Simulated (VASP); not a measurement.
Crystal: FeI2.

```xyz
3
Lattice="4.0400 0.0000 0.0000 -2.0200 3.4987 0.0000 0.0000 0.0000 6.7500" Properties=species:S:1:pos:R:3 pbc="T T T"
I     2.0200    1.1662    5.0625
I     0.0000    2.3325    1.6875
Fe    0.0000    0.0000    0.0000
```

| Quantity | Value |
| --- | --- |
| Program | VASP 6.6.1 |
| Task | relaxation of cell and atoms |
| Functional | vdW-DF |
| Potentials or basis | VASP PAW PBE potentials, release 64 (I, Fe) |
| Cutoff | 600 eV |
| k mesh | 8 × 8 × 4 |
| Occupations | fermi-dirac, width 0.05 eV |
| Spin | collinear spin, ferromagnetic start |
| Starting moments | [0.0, 0.0, 3.0] μB |

At the start: pressure 1.2 GPa; volume 31.80 Å³/atom.

Problem. Where does the relaxation end?

Solution. Over 15 steps the energy falls by 19.0 meV/atom and the volume is 34.83 Å³/atom (+9.5 %); space group P-3m1 (No. 164, to 0.05 Å); moment 4.00 μB per cell.

The path:
```
step  energy change (eV)  largest force (eV/Å)  pressure (GPa)  volume (Å³)
   1              0.0000                0.2721            1.16        95.41
   2             -0.0227                0.3103            0.21        98.64
   3             -0.0276                0.3412           -0.53       101.56
   4             -0.0411                0.1886           -0.29       101.95
   5             -0.0455                0.0336           -0.02       102.34
   6             -0.0503                0.0176            0.10       102.31
   7             -0.0543                0.0148            0.39       102.23
   8             -0.0558                0.0779           -0.12       104.29
   9             -0.0561                0.0524            0.02       103.72
  10             -0.0566                0.0374           -0.01       104.04
  11             -0.0568                0.0188           -0.04       104.44
  12             -0.0568                0.0156           -0.04       104.51
  13             -0.0569                0.0061            0.06       104.33
  14             -0.0569                0.0027            0.04       104.36
  15             -0.0570                0.0010            0.03       104.50
```

Final structure:
```
CELL_PARAMETERS angstrom
4.12831 0.00000 0.00000
-2.06416 3.57522 0.00000
0.00000 0.00000 7.07979
ATOMIC_POSITIONS crystal
I 0.66667 0.33333 0.76836
I 0.33333 0.66667 0.23164
Fe 0.00000 0.00000 0.00000
```

Caveat: the PAW data sets were made with another functional, which shifts forces and pressure a little.

The vdW-DF cell relaxation behind this (3 atoms in its input) took 22 min of wall time on one MPI rank of Intel Xeon 6975P-C (Granite Rapids). Command: `mpirun -np 1 vasp_std > vasp.out`. The host was shared with other jobs, which can slow a run.
